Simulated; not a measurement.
Runs of the program on TiSi. It takes space group Cmmm (No. 65, orthorhombic). Conventional cell: a = 3.632 Å, b = 4.235 Å, c = 3.804 Å, α = 90.00°, β = 90.00°, γ = 90.00°. Ti (site symmetry mmm) is surrounded by 8 Si at 2.63 to 2.85 Å and 4 Ti at 2.79 Å. Si (site symmetry mmm) has 8 Ti at 2.63 to 2.85 Å and 4 Si at 2.79 Å as nearest neighbours. The cell comes from a database or a generator and needn't be the stable form of this composition.

| task | level | potentials or basis | U | cell | k mesh | cutoff (eV) | smearing | basis error allowed | gap on the mesh (eV) | pressure (GPa) |
| --- | --- | --- | --- | --- | --- | --- | --- | --- | --- | --- |
| density of states | PBEsol+U | all-electron LAPW, scalar-relativistic | Ti d U = 8 eV | as given | 10 × 10 × 7 | 239 | fermi-dirac 0.05 eV | 0.001 eV/atom | none | 18.2 |
| density of states | PBEsol+U | all-electron LAPW, scalar-relativistic | Ti d U = 4 eV | as given | 10 × 10 × 7 | 239 | fermi-dirac 0.05 eV | 0.001 eV/atom | none | 2.4 |
| density of states | PBEsol+U | all-electron LAPW, scalar-relativistic | Ti d U = 6 eV | as given | 10 × 10 × 7 | 239 | fermi-dirac 0.05 eV | 0.001 eV/atom | none | 8.5 |
| single point | PBE0 | all-electron PAW datasets made for the crystal | - | as given | 8 × 8 × 6 | 270 | fermi-dirac 0.05 eV | - | none | - |
| band structure | LDA | all-electron LAPW, scalar-relativistic | - | as given | 10 × 10 × 7 | 239 | fermi-dirac 0.05 eV | 0.001 eV/atom | - | -7.8 |
| single point | PBEsol | all-electron LAPW, scalar-relativistic | - | atoms moved at random, drawn with an rms of 0.15 Å | 10 × 10 × 7 | 251 | tetrahedron | 0.001 eV/atom | none | (b) |
| single point | PBEsol | all-electron LAPW, scalar-relativistic | - | as given | 10 × 10 × 7 | 239 | gaussian 0.02 eV | 0.001 eV/atom | none | (a) |
| band structure | r2SCAN | all-electron LAPW, scalar-relativistic | - | as given | 10 × 10 × 7 | 240 | fermi-dirac 0.05 eV | 0.001 eV/atom | - | -1.9 |
| single point | HSE06 | all-electron PAW datasets made for the crystal | - | as given | 8 × 8 × 6 | 270 | fermi-dirac 0.05 eV | - | none | - |
| density of states | PBEsol | all-electron PAW datasets made for the crystal | - | as given | 10 × 10 × 7 | 280 | fermi-dirac 0.05 eV | - | none | -4.3 |
| band structure | PBEsol | all-electron LAPW, inner shells corrected to Dirac's equation | - | as given | 10 × 10 × 7 | 239 | fermi-dirac 0.05 eV | 0.001 eV/atom | - | -4.3 |

Alike in all rows: no spin polarisation.

Q: Fill in the values left out.

A: (a) -4.4; (b) -2.1.

Caveats: U is the effective U less J, on atomic orbitals that reach past the spheres (some runs); U without spin polarisation on a metal has little footing (some runs); the U is typed as a test and isn't derived for this compound (some runs); the k mesh is thin for a metal, which can move the energy by tens of meV per atom (some runs); forces of over 1 eV/Å show positions far from the minimum, so gaps and moduli don't describe the material at rest (some runs); the program warned that the printed levels may be off, so bands, gaps and densities of states are rough (some runs).

A k mesh can miss the band edges.

A gap of «none» marks a metal or a gap under the smearing width.

Not every run made on this cell is shown here.

Cost: 9 of the runs behind this (inputs of 2 atoms) needed 12 to 47 s of wall time each (median 17 s), on one thread of various Arm Neoverse and Intel Xeon processors. For example: LDA band structure, 12 s; r2SCAN band structure, 17 s; PBEsol band structure, 17 s; PBEsol single point (2 runs), 14 to 47 s each. Launch command: `dft run input.yaml --threads 1 --pin off --max-ram 3072MiB --backend cpu --events-out ev --progress --plain --runs-dir out`. This isn't a like-for-like benchmark. The hosts were shared with other jobs. The program was a development build.
